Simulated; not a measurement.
# LaP: computed DOS

```
CELL_PARAMETERS angstrom
0.00000 3.03325 3.03325
3.03325 0.00000 3.03325
3.03325 3.03325 0.00000
ATOMIC_POSITIONS crystal
La 0.00000 0.00000 0.00000
P 0.50000 0.50000 0.50000
```

Structure from Materials Project entry mp-2384 (possibly hypothetical), not relaxed further.

No spin–orbit coupling, which matters for the heavy atoms here.

All numbers below come from DFT, r2SCAN, all-electron LAPW, scalar-relativistic.

The runs use a Γ-centred 12×12×12 k mesh, Fermi–Dirac smearing of 0.05 eV, basis error target 1 meV/atom, no spin polarisation.

States per eV and cell, averaged over 0.4 eV, from -9.7 to 2.5 eV, with energies (bin centres) from the valence-band top; empty bins are left out. The partial columns, the largest 4 alone, are projections on Löwdin-orthogonalised atomic shells (those that the program's projection atoms carry: the occupied ones and, for some elements, an empty d or f shell; other empty shells have no column), summed over atoms of an element. Weights on diffuse s and p shells depend on that basis and aren't pure angular character.

```csv
E (eV),total,P 3p,La 5d,P 3s,La 4f
-9.6,0.03,0.00,0.00,0.02,0.00
-9.2,0.56,0.00,0.08,0.36,0.00
-8.8,2.71,0.00,0.45,1.89,0.01
-8.4,1.65,0.00,0.17,1.28,0.01
-8.0,0.05,0.00,0.00,0.04,0.00
-3.2,0.01,0.00,0.00,0.00,0.00
-2.8,0.51,0.28,0.14,0.00,0.00
-2.4,1.58,0.92,0.40,0.01,0.02
-2.0,1.63,1.01,0.36,0.01,0.03
-1.6,2.96,1.85,0.93,0.02,0.04
-1.2,4.65,3.10,1.24,0.03,0.08
-0.8,2.46,1.62,0.63,0.01,0.11
-0.4,1.14,0.81,0.20,0.00,0.09
0.0,0.07,0.05,0.01,0.00,0.01
0.4,0.09,0.01,0.07,0.00,0.00
0.8,0.31,0.04,0.23,0.00,0.02
1.2,0.53,0.07,0.38,0.00,0.07
1.6,0.83,0.08,0.55,0.00,0.15
2.0,1.32,0.10,0.78,0.00,0.37
2.4,1.82,0.09,0.87,0.00,0.75
```

Problem. Which of the resolved shells contributes most in the top eV of the valence band?

Solution. P 3p, with 68 % of all states there; La 5d follows with 23 %.

Problem. Where is the centre of the filled La 5d states between -14 eV and the top of the filled states?

Solution. -2.60 eV from the valence-band top.

Run time: the run behind this (2 atoms in its input) took 14 s of wall time on one thread (processor not recorded). The program was a development build.
